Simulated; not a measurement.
An 11-atom cell of In2Ge2O7 (C2/m) from a materials database, relaxed with r2SCAN. Space group C2/m (No. 12), monoclinic; conventional cell a = 6.701 Å, b = 8.823 Å, c = 4.944 Å, β = 102.5°, 12.97 Å³ an atom. In is surrounded by 6 O at 2.13–2.23 Å; Ge is surrounded by 4 O at 1.73–1.76 Å; O is surrounded by 1 Ge at 1.76 Å and 2 In at 2.13–2.23 Å; O is surrounded by 2 Ge at 1.73 Å; O is surrounded by 1 Ge at 1.75 Å and 2 In at 2.18 Å.

```cif
data_structure
_symmetry_space_group_name_H-M 'C2/m'
_symmetry_Int_Tables_number 12
_cell_length_a 6.7009
_cell_length_b 8.8231
_cell_length_c 4.9444
_cell_angle_alpha 90.000
_cell_angle_beta 102.474
_cell_angle_gamma 90.000
_cell_volume 285.42
loop_
_atom_site_label
_atom_site_type_symbol
_atom_site_symmetry_multiplicity
_atom_site_Wyckoff_symbol
_atom_site_fract_x
_atom_site_fract_y
_atom_site_fract_z
_atom_site_occupancy
In1 In 4 g 0.50000 0.19285 0.00000 1
Ge1 Ge 4 i 0.76617 0.00000 0.59295 1
O1 O 8 j 0.23991 0.83462 0.21162 1
O2 O 2 c 0.00000 0.00000 0.50000 1
O3 O 4 i 0.40865 0.00000 0.72695 1
```

4 runs of a PAW code on this cell differ in the functional (and in the settings that go with it). Levels are in eV from each run's valence top; v1 is the last filled band, c1 the first empty one.

Run A, mean stress -0.6 GPa (compression positive):
```
point     v4     v3     v2     v1    c1    c2
    Γ  -0.50  -0.41  -0.38   0.00  4.58  9.39
    Y  -0.64  -0.56  -0.28  -0.24  7.96  8.41
    M  -0.81  -0.46  -0.29  -0.18  7.49  7.96
    A  -0.55  -0.30  -0.18  -0.03  7.07  8.10
```

Run B, mean stress +6.6 GPa (compression positive):
```
point     v4     v3     v2     v1    c1    c2
    Γ  -0.52  -0.42  -0.37   0.00  2.13  6.57
    Y  -0.70  -0.48  -0.26  -0.22  5.33  5.66
    M  -0.78  -0.40  -0.21  -0.13  4.83  5.27
    A  -0.54  -0.23  -0.13  -0.12  4.50  5.48
```

Run C, mean stress 0.0 GPa (compression positive):
```
point     v4     v3     v2     v1    c1    c2
    Γ  -0.52  -0.43  -0.38   0.00  2.75  7.34
    Y  -0.70  -0.52  -0.26  -0.23  5.96  6.40
    M  -0.80  -0.43  -0.24  -0.14  5.54  5.99
    A  -0.55  -0.26  -0.14  -0.10  5.13  6.15
```

Run D, mean stress -0.4 GPa (compression positive):
```
point     v4     v3     v2     v1    c1    c2
    Γ  -0.50  -0.40  -0.37   0.00  3.87  8.61
    Y  -0.63  -0.55  -0.27  -0.24  7.19  7.64
    M  -0.80  -0.45  -0.28  -0.17  6.73  7.19
    A  -0.55  -0.29  -0.17  -0.03  6.31  7.35
```

Problem. Match the runs to PBE, r2SCAN, HSE06, PBE0.

Solution. A is PBE0, B is PBE, C is r2SCAN, D is HSE06. In order of the gap: PBE 2.13, r2SCAN 2.75, HSE06 3.87, PBE0 4.58 eV. The stress vanishes for r2SCAN, which relaxed the cell.

Spin-unpolarised throughout; all numbers are computed.

The runs are scalar-relativistic, without spin-orbit coupling.

The program warns that its thresholds are loose for a hybrid's stress.

The meshes of the hybrids are coarse, so their gaps aren't converged to the digits shown.

Wall times with 11 atoms in the input: r2SCAN single point, 5 s; PBE band structure, 8.4 s; r2SCAN relaxation, 53 s; HSE06 single point, 62 s; PBE relaxation, 76 s; PBE0 single point, 77 s. They ran on one NVIDIA H100 GPU, with 2 threads of AMD EPYC 7R13 (Zen 3). Each time covers all that its run computed. The hosts were shared, so the times are rough. The program was a development build.
